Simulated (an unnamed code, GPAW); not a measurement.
Li3ClO: GLLB-SC, run from Python

These are simulated results from GPAW 26.7.0, not measurements. The cell began as a database structure and was relaxed with r2SCAN in plane waves (unnamed code). It may be hypothetical. All runs are without spin polarisation.

Space group Pm-3m (No. 221), cubic; conventional cell a = 3.849 Å, 11.40 Å³ an atom. Li has 2 O at 1.92 Å and 4 Cl at 2.72 Å; Cl has 12 Li at 2.72 Å; O has 6 Li at 1.92 Å.

GLLB-SC is a model potential. Its fundamental gap is the Kohn-Sham gap plus a derivative discontinuity, which the script evaluates at the band edges among the listed k points. Its total energy isn't variational and serves nothing here.

run.py reads:

```python
import json
from ase import Atoms
from gpaw import GPAW, PW, FermiDirac

atoms = Atoms(['Li', 'Li', 'Li', 'Cl', 'O'],
              cell=[[3.84896028, 0.0, 0.0], [0.0, 3.84896028, 0.0], [0.0, 0.0, 3.84896028]],
              scaled_positions=[[0.0, 0.5, 0.5], [0.5, 0.0, 0.5], [0.5, 0.5, 0.0], [0.0, 0.0, 0.0], [0.5, 0.5, 0.5]],
              pbc=True)
calc = GPAW(mode=PW(400), xc='GLLBSC', kpts={'size': (4, 4, 4), 'gamma': True},
            occupations=FermiDirac(0.02), maxiter=100, legacy_gpaw=True, txt='gpaw.txt')
atoms.calc = calc
res = {'energy': atoms.get_potential_energy(force_consistent=True)}
res['electrons'] = calc.get_number_of_electrons()
res['k'] = calc.get_ibz_k_points().tolist()
res['levels'] = [calc.get_eigenvalues(kpt=i).tolist() for i in range(len(res['k']))]
points = [[0.0, 0.0, 0.0], [0.0, 0.5, 0.0], [0.5, 0.5, 0.0], [0.5, 0.5, 0.5], [0.0, 0.5, 0.5]]
bands = calc.fixed_density(kpts=points, symmetry='off', nbands=round(res['electrons']) // 2 + 6, convergence={'bands': -2}, txt='bands.txt')
res['points'] = [bands.get_eigenvalues(kpt=i).tolist() for i in range(len(points))]
homo, lumo = bands.get_homo_lumo()
potential = calc.hamiltonian.xc.response.calculate_discontinuity_potential(homo, lumo)
res['discontinuity'] = bands.hamiltonian.xc.response.calculate_discontinuity(potential)
json.dump(res, open('results.json', 'w'))
print('free energy (eV):', round(res['energy'], 5))
```

Command: `python run.py`.

The log gpaw.txt, trimmed of paths, versions and times, then the last line on the terminal. An iter line gives the energy in eV and the logarithms of the changes of orbitals (plane waves alone) and density (c: converged):

```
___ ___ ___ _ _ _
 |   |   |_  | | | |

 | | | | | . | | | |

 |__ |  _|___|_____|  26.7.0
 |___|_|

Input parameters:
  kpts: {gamma: True,
         size: (4, 4, 4)}
  maxiter: 100
  mode: {ecut: 400.0,
         name: pw}
  occupations: {fixmagmom: False,
                name: fermi-dirac,
                width: 0.02}
  xc: GLLBSC

System changes: positions, numbers, cell, pbc, initial_charges, initial_magmoms

Initialize ...

species:
  Li:
    name:    Lithium
    Z:       3.0
    valence: 1
    core:    2
    charge:  0.0  # [|e|]
    compensation charges:
      type: gauss
      rc: 0.33  # [Å]
      lmax: 2
    cutoffs:
      filter: 1.91  # [Å]
      core: 2.55  # [Å]
    projectors
    | kind |    occ | energy [eV] | rcut [Å] |

    |------|--------|-------------|----------|

    |   2s |  1.000 |      -4.279 |    1.058 |

    |   2p |  0.000 |      -2.495 |    1.058 |

    |    s |        |      22.932 |    1.058 |

    Using partial waves for Li as LCAO basis

  Cl:
    name:    Chlorine
    Z:       17.0
    valence: 7
    core:    10
    charge:  0.0  # [|e|]
    compensation charges:
      type: gauss
      rc: 0.25  # [Å]
      lmax: 2
    cutoffs:
      filter: 1.40  # [Å]
      core: 1.49  # [Å]
    projectors
    | kind |    occ | energy [eV] | rcut [Å] |

    |------|--------|-------------|----------|

    |   3s |  2.000 |     -24.525 |    0.794 |

    |   3p |  5.000 |     -12.463 |    0.794 |

    |    s |        |       2.686 |    0.794 |

    |    p |        |      14.748 |    0.794 |

    |    d |        |       0.000 |    0.794 |

    Using partial waves for Cl as LCAO basis

  O:
    name:    Oxygen
    Z:       8.0
    valence: 6
    core:    2
    charge:  0.0  # [|e|]
    compensation charges:
      type: gauss
      rc: 0.21  # [Å]
      lmax: 2
    cutoffs:
      filter: 1.17  # [Å]
      core: 0.83  # [Å]
    projectors
    | kind |    occ | energy [eV] | rcut [Å] |

    |------|--------|-------------|----------|

    |   2s |  2.000 |     -28.986 |    0.688 |

    |   2p |  4.000 |     -13.358 |    0.598 |

    |    s |        |      -1.774 |    0.688 |

    |    p |        |      13.853 |    0.598 |

    |    d |        |       0.000 |    0.619 |

    Using partial waves for O as LCAO basis

Reference energy: -15171.592032  # eV

Spin-paired calculation

Convergence criteria:
 Maximum [total energy] change in last 3 cyles: 0.0005 eV / valence electron
 Maximum integral of absolute [dens]ity change: 0.0001 electrons / valence electron
 Maximum integral of absolute [eigenst]ate change: 4e-08 eV^2 / valence electron
 Maximum number of scf [iter]ations: 100
 (Square brackets indicate name in SCF output, whereas a 'c' in
 the SCF output indicates the quantity has converged.)

Symmetries present (total): 48

  ( 1  0  0)  ( 1  0  0)  ( 1  0  0)  ( 1  0  0)  ( 1  0  0)  ( 1  0  0)
  ( 0  1  0)  ( 0  1  0)  ( 0  0  1)  ( 0  0  1)  ( 0  0 -1)  ( 0  0 -1)
  ( 0  0  1)  ( 0  0 -1)  ( 0  1  0)  ( 0 -1  0)  ( 0  1  0)  ( 0 -1  0)

  ( 1  0  0)  ( 1  0  0)  ( 0  1  0)  ( 0  1  0)  ( 0  1  0)  ( 0  1  0)
  ( 0 -1  0)  ( 0 -1  0)  ( 1  0  0)  ( 1  0  0)  ( 0  0  1)  ( 0  0  1)
  ( 0  0  1)  ( 0  0 -1)  ( 0  0  1)  ( 0  0 -1)  ( 1  0  0)  (-1  0  0)
[... 22 lines left out ...]
  ( 0  0  1)  ( 0  0  1)  ( 0  0 -1)  ( 0  0 -1)  ( 0 -1  0)  ( 0 -1  0)
  ( 0  1  0)  ( 0 -1  0)  ( 0  1  0)  ( 0 -1  0)  ( 0  0  1)  ( 0  0 -1)

64 k-points: 4 x 4 x 4 Monkhorst-Pack grid + [1/8,1/8,1/8]
10 k-points in the irreducible part of the Brillouin zone
       k-points in crystal coordinates                weights
   0:     0.00000000    0.00000000    0.00000000          1/64
   1:     0.25000000    0.00000000    0.00000000          6/64
   2:     0.25000000    0.25000000    0.00000000         12/64
   3:     0.25000000    0.25000000    0.25000000          8/64
   4:     0.50000000    0.00000000    0.00000000          3/64
   5:     0.50000000    0.25000000    0.00000000         12/64
   6:     0.50000000    0.25000000    0.25000000         12/64
   7:     0.50000000    0.50000000    0.00000000          3/64
   8:     0.50000000    0.50000000    0.25000000          6/64
   9:     0.50000000    0.50000000    0.50000000          1/64

Wave functions: Plane wave expansion
  Cutoff energy: 400.000 eV
  Number of coefficients (min, max): 1016, 1064
  Pulay-stress correction: 0.000000 eV/Ang^3 (de/decut=0.000000)
  Using FFTW library
  ScaLapack parameters: grid=1x1, blocksize=None
  Wavefunction extrapolation:
    Improved wavefunction reuse through dual PAW basis

Occupation numbers: Fermi-Dirac:
  width: 0.0200  # eV

Eigensolver
   Davidson(niter=2)

Densities:
  Coarse grid: 18*18*18 grid
  Fine grid: 36*36*36 grid
  Total Charge: 0.000000

Density mixing:
  Method: separate
  Backend: msr1
  Linear mixing parameter: 0.05
  old densities: 10
  Width of damping distribution: 1.1
  Damping of long wavelength oscillations: 20

Hamiltonian:
  XC and Coulomb potentials evaluated on a 36*36*36 grid
  Using the GLLBSC Exchange-Correlation functional
  External potential:
    NoExternalPotential

XC parameters: GLLBSC functional being used consists of
  -----------------------------------------------------------------------
  | Weight | Module     | Description                                   |

  -----------------------------------------------------------------------
  |  1.000 | SCREENING  | GGA_X_PBE_SOL with 2 nearest neighbor stencil |

  |  1.000 | RESPONSE   | eps=0.0500 eV                                 |

  |  1.000 | XC         | GGA_C_PBE_SOL with 2 nearest neighbor stencil |

  -----------------------------------------------------------------------

Total number of cores used: 1

Number of atoms: 5
Number of atomic orbitals: 20
Number of bands in calculation: 14
Number of valence electrons: 16
Bands to converge: occupied

... initialized

Initializing position-dependent things.

Density initialized from atomic densities
Creating initial wave functions:
  14 bands from LCAO basis set

   .--------.
  /|        |

 * |        |

 |Li   O    |

 | |  Li    |

 | .--------.
 |/    Li  /
 Cl-------*
Positions:
   0 Li     0.000000    1.924480    1.924480    ( 0.0000,  0.0000,  0.0000)
   1 Li     1.924480    0.000000    1.924480    ( 0.0000,  0.0000,  0.0000)
   2 Li     1.924480    1.924480    0.000000    ( 0.0000,  0.0000,  0.0000)
   3 Cl     0.000000    0.000000    0.000000    ( 0.0000,  0.0000,  0.0000)
   4 O      1.924480    1.924480    1.924480    ( 0.0000,  0.0000,  0.0000)

Unit cell:
           periodic     x           y           z      points  spacing
  1. axis:    yes    3.848960    0.000000    0.000000    18     0.2138
  2. axis:    yes    0.000000    3.848960    0.000000    18     0.2138
  3. axis:    yes    0.000000    0.000000    3.848960    18     0.2138

  Lengths:   3.848960   3.848960   3.848960
  Angles:   90.000000  90.000000  90.000000

Effective grid spacing dv^(1/3) = 0.2138

iter:   1   -21.769814
iter:   2   -22.613387   -1.60  -0.82
iter:   3   -19.805071   -0.98  -0.88
iter:   4   -20.325294   -1.70  -1.17
iter:   5   -20.150270   -1.69  -1.25
iter:   6   -20.098593   -1.98  -1.55
iter:   7   -20.019967   -2.50  -1.86
iter:   8   -20.035347   -3.09  -2.13
iter:   9   -20.038942   -3.48  -2.69
iter:  10   -20.044153   -4.08  -2.61
iter:  11   -20.045584c  -4.52  -3.22
iter:  12   -20.046284c  -5.34  -3.14
iter:  13   -20.046254c  -5.87  -3.39
iter:  14   -20.046257c  -6.12  -3.30
iter:  15   -20.047022c  -6.65  -3.53
iter:  16   -20.048251c  -6.16  -3.63
iter:  17   -20.048712c  -6.90  -4.48c
iter:  18   -20.048842c  -7.13  -4.38c
iter:  19   -20.048612c  -7.53c -4.46c

Converged after 19 iterations.

Energy contributions relative to reference atoms: (reference = -15171.592032)

Kinetic:        +37.011788
Potential:      -30.192924
External:        +0.000000
XC:             -26.666485
Entropy (-ST):   -0.000000
Local:           -0.200990
SIC:             +0.000000
--------------------------
Free energy:    -20.048612
Extrapolated:   -20.048612

GLLBSC response reference energy: -0.29732 eV (from HOMO)

Showing only first 2 kpts
 Kpt  Band  Eigenvalues  Occupancy
  0     6     -0.71187    2.00000
  0     7     -0.71187    2.00000
  0     8      5.97607    0.00000
  0     9     13.51771    0.00000

  1     6     -0.95582    2.00000
  1     7     -0.95582    2.00000
  1     8      6.78197    0.00000
  1     9      7.71042    0.00000

Fermi level: 0.69602

Gap: 6.273 eV
Transition (v -> c):
  (s=0, k=7, n=7, [0.50, 0.50, 0.00]) -> (s=0, k=0, n=8, [0.00, 0.00, 0.00])
Direct/indirect transitions are different
Direct gap: 6.504 eV
Transition at: (s=0, k=7, n=7, [0.50, 0.50, 0.00])

free energy (eV): -20.04861
```

The gap in the log is over the mesh alone; results.json adds the listed points. GLLB-SC gives a gap of 8.74 eV (6.273 eV Kohn-Sham over the listed points plus 2.470 eV discontinuity). On the same cell, plane-wave PBE (unnamed code, 6×6×6 k points and the special points) gives a gap of 4.89 eV and r2SCAN a gap of 5.61 eV; on shared hosts these took about 1.3 and 3.4 core-seconds on the 5-atom cell. Semilocal gaps usually lie below measured ones.
